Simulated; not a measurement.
input.yaml

```yaml
crystal:
  lattice:
    - [3.1769575189, -3.275492056, 0.0]
    - [3.1769575189, 3.275492056, 0.0]
    - [0.0, 0.0, 3.0498588134]
  atoms:
    - { symbol: Al, position: [0.5, 0.5, 0.5] }
    - { symbol: Sb, position: [0.0, 0.0, 0.0] }
    - { symbol: O, position: [0.6881432346, 0.6881432346, 0.0] }
    - { symbol: O, position: [0.7983830712, 0.2016169288, 0.5] }
    - { symbol: O, position: [0.2016169288, 0.7983830712, 0.5] }
    - { symbol: O, position: [0.3118567654, 0.3118567654, 0.0] }
basis:
  ecutwfc: 420
kpoints:
  mp_grid: { grid: [6, 6, 10] }
hamiltonian:
  xc: pbe
scf:
  occupations: { method: gaussian, width: 0.02 }
  n_extra_bands: 24
output:
  forces: false
  stress: false
  eigenvalues: true
  optics: { e_range: [0, 14], sigma: 0.1, nscf_kmesh: { grid: [9, 9, 15] } }
checkpoint:
  read: start.run
  write: ck
  compress: false
  write_wavefunctions: false
  write_every: 100000
```

Launched with
```bash
dft run input.yaml --threads 1 --pin off --max-ram 2560MiB --backend cpu --events-out ev --progress --plain --runs-dir out
```

These are results of DFT PBE, scalar-relativistic, plane waves, PAW, not measurements.

Part of what the program printed, abridged:

```
Warning: checkpoint.read: basis.xc_grid differs: saved 2, current 1 (points along each axis for each point of the dense box; ...
scf.n_extra_bands = 24 over 21 filled bands (N_el = 42.0): the run solves 45 bands
Pseudopotentials: kind: paw
Pseudopotential: Al, paw, valence charge 3, recommended cutoff 420 eV (normal)
Pseudopotential: Sb, paw, valence charge 15, recommended cutoff 420 eV (normal)
Pseudopotential: O, paw, valence charge 6, recommended cutoff 420 eV (normal)
Functional definition: PBE
Crystal: 6 atoms, lattice volume = 63.474 Å³
Basis set: ecut = 420 eV, 1235 PW (Γ)
Bands: 45, of which v1, the nominal top of the filled ones, is band 21 counted from 1 (20 counted from 0)
Symmetry: 8 space group operations
Space group: Cmmm (ITA 65), of the structure as read, at distance tolerance 4.0e-5 Å
k-points: 78 of 360
Initial density: read from a saved state, or passed on in memory by an earlier SCF of this step, an earlier step, the calling program or the single point that the run made first
Initial wavefunctions: pseudopotential atomic-orbital guess
Functional: x = pbe(κ = 0.804, μ = 0.21951497), c = pbe(β = 0.06672455)
SCF iter   1: F=—  HF=-9294.011221 eV  |F-HF|=—  |Δ(HF+E_count)|=         —  Δρ=6.13e-6  dr2=1.37e-8  ethr=1.31e-7  ⟨swp⟩=7.0  Hψ=28545  notcnv=0  defer=4
SCF iter   2: F=—  HF=-9294.011223 eV  |F-HF|=—  |Δ(HF+E_count)|=   2.79e-6  Δρ=2.95e-6  dr2=3.51e-9  ethr=3.27e-11  ⟨swp⟩=2.9  Hψ=5615  notcnv=0  defer=3
SCF iter   3: F=—  HF=-9294.011223 eV  |F-HF|=—  |Δ(HF+E_count)|=   1.46e-9  Δρ=6.66e-7  dr2=2.25e-10  ethr=8.35e-12  ⟨swp⟩=2.0  Hψ=4575  notcnv=0  defer=3
SCF iter   4: F=—  HF=-9294.011223 eV  |F-HF|=—  |Δ(HF+E_count)|=  2.38e-10  Δρ=2.18e-7  dr2=2.60e-11  ethr=1.00e-12  ⟨swp⟩=2.7  Hψ=4757  notcnv=0  defer=3
SCF iter   5: F=-9294.011223 eV  HF=-9294.011223 eV  |F-HF|=3.64e-12  |Δ(HF+E_count)|=  4.00e-11  Δρ=3.36e-8  dr2=5.13e-13  ethr=1.00e-12  ⟨swp⟩=1.0  Hψ=3295  notcnv=0  defer=3
SCF iter   6: F=-9294.011223 eV  HF=-9294.011223 eV  |F-HF|=1.82e-12  |Δ(HF+E_count)|=  1.82e-12  Δρ=7.32e-9  dr2=2.06e-14  ethr=1.00e-12  ⟨swp⟩=1.0  Hψ=3295  notcnv=0  defer=3
SCF iter   7: F=-9294.011223 eV  HF=-9294.011223 eV  |F-HF|=3.64e-12  |Δ(HF+E_count)|=  1.82e-12  Δρ=9.80e-10  dr2=3.28e-16  ethr=1.00e-12  ⟨swp⟩=1.0  Hψ=3295  notcnv=0  defer=3
SCF iter   8: F=-9294.011223 eV  HF=-9294.011223 eV  |F-HF|=1.82e-12  |Δ(HF+E_count)|=  1.82e-12  Δρ=1.35e-10  dr2=7.46e-18  ethr=1.00e-12  ⟨swp⟩=1.0  Hψ=3295  notcnv=0  defer=3
SCF iter   9: F=-9294.011223 eV  HF=-9294.011223 eV  |F-HF|=1.82e-12  |Δ(HF+E_count)|=  1.82e-12  Δρ=3.16e-11  dr2=5.07e-19  ethr=1.00e-12  ⟨swp⟩=2.2  Hψ=8424  notcnv=0
SCF 1 converged in 9 iterations: F = -9294.011223 eV  dr2 = 5.07e-19
SCF converged after 9 iterations
Free energy (F): -9294.011223 eV
Harris-Foulkes:  -9294.011223 eV  (|F-HF|=1.82e-12)
Internal energy: -9294.011223 eV  (E = F + TS)
E sigma→0 (E₀):  -9294.011223 eV
Fermi energy:    9.624437 eV
--- Per-component energies (eV) ---
  E_band       = -147.697374
  E_kinetic    = 941.510412
  E_local      = -2988.123645  (includes V_loc(G=0)·N_el)
  E_nonlocal   = 572.107365
  E_hartree    = 1244.450365
  E_xc         = -474.640644
  E_vxc        = -504.231494  (∫ρ·V_xc dr)
  E_paw        = -5685.390799  (= ΣΔE_a)
  E_vpaw       = -657.870489  (= ΣTr[D̂ρ^β])
  E_aug_tail   = 0.009748  (compensation charges beyond the density's cutoff)
  E_ewald      = -2903.934025
  E_smearing   =  0.000000  (= −TS)
--- Band table (eV; the first three rows and the last of 78) ---
  k-point 0: bands = ["-20.3833", "-20.2041", "-20.1886", "-20.0483", "-20.0314", "-11.2799", "-9.1650", "-8.2824", "-7.9264", "-0.3635", "4.2024", "4.2134", "4.2398", "4.7845", "5.7435", "6.5479", "6.9816", "7.0294", "7.9241", "8.1677", "8.8366", "10.4123", "14.2250", "15.9397", "16.2661", "18.5324", "19.2914", "20.9520", "22.1911", "22.7371", "23.1056", "25.6489", "26.3473", "26.4251", "26.6973", "27.0660", "27.7679", "28.3860", "29.4373", "30.4840", "30.7782", "31.5956", "32.6410", "32.6735", "33.8049"]
  k-point 1: bands = ["-20.3581", "-20.2267", "-20.1858", "-20.0474", "-20.0378", "-11.1909", "-9.0747", "-8.2557", "-7.9551", "-0.3631", "3.9982", "4.2879", "4.2934", "4.8725", "5.5913", "6.1111", "6.5687", "6.7914", "7.8810", "8.1427", "8.7447", "10.9444", "14.7480", "16.1829", "16.5868", "18.3711", "19.5095", "20.9552", "22.1357", "22.6306", "23.0548", "24.8967", "25.4225", "25.8772", "26.3476", "27.4000", "27.7859", "29.5517", "29.9601", "30.0391", "31.8997", "32.1924", "32.6347", "33.0586", "34.3766"]
  k-point 2: bands = ["-20.2936", "-20.2849", "-20.1764", "-20.0544", "-20.0449", "-10.9309", "-8.8315", "-8.1849", "-8.0601", "-0.3718", "3.4617", "4.4466", "4.5282", "5.0752", "5.1292", "5.2386", "5.9224", "6.2328", "7.7389", "8.0082", "8.4739", "11.9594", "15.9810", "16.4855", "17.3586", "18.5956", "19.7902", "20.9270", "21.9843", "22.3224", "22.8943", "23.6072", "24.5959", "25.0593", "25.1581", "28.0871", "28.8601", "29.3888", "29.8886", "31.3740", "33.0468", "33.0580", "33.3303", "34.0522", "34.8653"]
  k-point 77: bands = ["-20.4337", "-20.1921", "-20.0984", "-20.0846", "-20.0356", "-9.5865", "-8.6191", "-8.2666", "-8.1106", "-1.1591", "1.2108", "2.1780", "3.7649", "5.5517", "5.7619", "5.7954", "6.0466", "7.4208", "7.7089", "7.7672", "8.1810", "12.4329", "15.1501", "17.1735", "18.4570", "19.4066", "20.9559", "21.4847", "22.1370", "22.4819", "22.5076", "22.8333", "23.8894", "24.2667", "25.4295", "26.3203", "28.0826", "28.3775", "29.8143", "30.1140", "32.8930", "33.4766", "34.0002", "34.3770", "34.8720"]
```

The calculation finished and met its thresholds.

It took 3.4 min on 1 thread of Arm Neoverse V2 (shared host), peak memory 1.6 GiB.

The run starts from the saved density of an earlier one, so iterations and time are fewer than from atoms.